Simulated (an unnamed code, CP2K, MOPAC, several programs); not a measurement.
Energy against volume for CaC2 (Immm) from a database of computed structures, at fixed shape and fractional coordinates, computed by several methods (PBE and r2SCAN, where shown, with plane waves in the unnamed code); the cell shown is that of r2SCAN. With free coordinates or axes held, a curve is too stiff, and on another method's shape its minimum isn't the method's own volume. It is orthorhombic, Immm (No. 71); a = 3.779 Å, b = 4.871 Å, c = 5.330 Å in the conventional setting, 16.35 Å³ an atom. Ca is surrounded by 8 C at 2.62–2.74 Å; C is surrounded by 1 C at 1.25 Å and 4 Ca at 2.62–2.74 Å. No spin polarisation and no zero-point or thermal motion. Energies count from each curve's lowest point; fits are third-order Birch-Murnaghan.

Space group Immm (No. 71). a = 3.779 Å, b = 4.871 Å, c = 5.330 Å, α = 90.00°, β = 90.00°, γ = 90.00°
```tsv
atom	site	symmetry	x	y	z
Ca	2a	mmm	0.0000	0.0000	0.0000
C	4h	m2m	0.0000	0.8718	0.5000
```

PBE, on the shape of its own relaxed cell:
```csv
V (Å³/atom),E (meV/atom)
15.529,18.80
16.025,4.48
16.521,0.00
17.016,4.09
17.512,15.57
```
V₀ = 16.52 Å³ an atom and B₀ = 92 GPa.

Q: PBE/SZV (CP2K), on the shape of the cell shown, gives
```csv
V (Å³/atom),E (meV/atom)
14.388,152.56
15.368,48.88
16.349,2.90
17.330,0.00
18.311,29.32
```
What equilibrium volume and bulk modulus follow?

A: V₀ = 16.91 Å³ an atom and B₀ = 102 GPa.

Q: PM7 (MOPAC), on the shape of the cell shown, as a cluster of 72 atoms at the zone centre, gives
```tsv
V (Å³/atom)	E (meV/atom)
14.388	0.00
15.368	2.07
16.349	58.40
17.330	157.30
18.311	291.71
```
What equilibrium volume and bulk modulus follow?

A: V₀ = 14.83 Å³ an atom and B₀ = 148 GPa. The lowest point lies at an end of the range, so the fit is barely bracketed.

light PBE (260 eV and a coarse mesh), on the shape of the cell shown:
```csv
V (Å³/atom),E (meV/atom)
15.041,53.08
15.695,19.75
16.349,0.81
17.003,0.00
17.657,17.06
18.311,35.52
```
The points scatter about the fit by more than 0.3 meV an atom, since at so low a cutoff the number of plane waves jumps with the volume, so no fit is quoted.

Q: PBE/DZVP (CP2K), on the shape of the cell shown, gives
```tsv
V (Å³/atom)	E (meV/atom)
14.388	104.66
15.368	27.92
16.349	0.00
17.330	8.90
18.311	45.67
```
What equilibrium volume and bulk modulus follow?

A: V₀ = 16.57 Å³ an atom and B₀ = 95 GPa.

Wall time of the runs, where recorded: PBE single point in the unnamed code (11 runs, 3 atoms), 0.38 to 2 s each on 2 threads. They ran on Arm Neoverse V1. The hosts were shared, and the unnamed code was a development build.
